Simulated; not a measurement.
Cell and atoms are relaxed with the symmetry kept. Start:

```cif
data_structure
_symmetry_space_group_name_H-M 'P4/nmm:1'
_symmetry_Int_Tables_number 129
_cell_length_a 4.1322
_cell_length_b 4.1322
_cell_length_c 9.8585
_cell_angle_alpha 90.000
_cell_angle_beta 90.000
_cell_angle_gamma 90.000
_cell_volume 168.33
loop_
_atom_site_label
_atom_site_type_symbol
_atom_site_symmetry_multiplicity
_atom_site_Wyckoff_symbol
_atom_site_fract_x
_atom_site_fract_y
_atom_site_fract_z
_atom_site_occupancy
Y1 Y 2 c 0.50000 0.00000 0.25467 1
Si1 Si 2 b 0.00000 0.00000 0.50000 1
Si2 Si 2 c 0.50000 0.00000 0.86929 1
Ir1 Ir 2 a 0.00000 0.00000 0.00000 1
Ir2 Ir 2 c 0.50000 0.00000 0.62825 1
```

Method: DFT PBE, scalar-relativistic, plane waves, PAW.

Cutoff 420 eV; k points 10×10×4 on the computed 10-atom cell (Γ-centred); Gaussian smearing, width 0.10 eV; no spin polarisation.

Question: What does it relax to?

Answer: The volume decreases by 0.01 Å³/atom to 16.82 Å³/atom, and the energy changes by under 0.1 meV/atom. Final structure:
```cif
data_structure
_symmetry_space_group_name_H-M 'P 1'
_symmetry_Int_Tables_number 1
_cell_length_a 4.1329
_cell_length_b 4.1329
_cell_length_c 9.8465
_cell_angle_alpha 90.000
_cell_angle_beta 90.000
_cell_angle_gamma 90.000
_cell_volume 168.19
loop_
_atom_site_label
_atom_site_type_symbol
_atom_site_fract_x
_atom_site_fract_y
_atom_site_fract_z
_atom_site_occupancy
Y1 Y 0.50000 0.00000 0.25458 1
Y2 Y 0.00000 0.50000 0.74542 1
Si1 Si 0.00000 0.00000 0.50000 1
Si2 Si 0.50000 0.50000 0.50000 1
Si3 Si 0.50000 0.00000 0.86904 1
Si4 Si 0.00000 0.50000 0.13096 1
Ir1 Ir 0.00000 0.00000 0.00000 1
Ir2 Ir 0.50000 0.50000 0.00000 1
Ir3 Ir 0.50000 0.00000 0.62812 1
Ir4 Ir 0.00000 0.50000 0.37188 1
```

Course of the relaxation (steps run on the plane waves of an earlier cell, and the basis is chosen afresh near the end, so energy and pressure can step there; trial steps that raised the energy were taken back; energies are free energies):

```
step largest force component (eV/Å) P (GPa) V (Å³/atom)
   1                           0.046    -0.15        16.83
   2                           0.010     0.07        16.81
   3                           0.003     0.00        16.82
   4                           0.003     0.00        16.82
```

Spin–orbit coupling is left out, which can shift energies with elements as heavy as these.

Cost: 1 run of about 3.7 core-minutes, on Arm Neoverse V1 (shared hosts).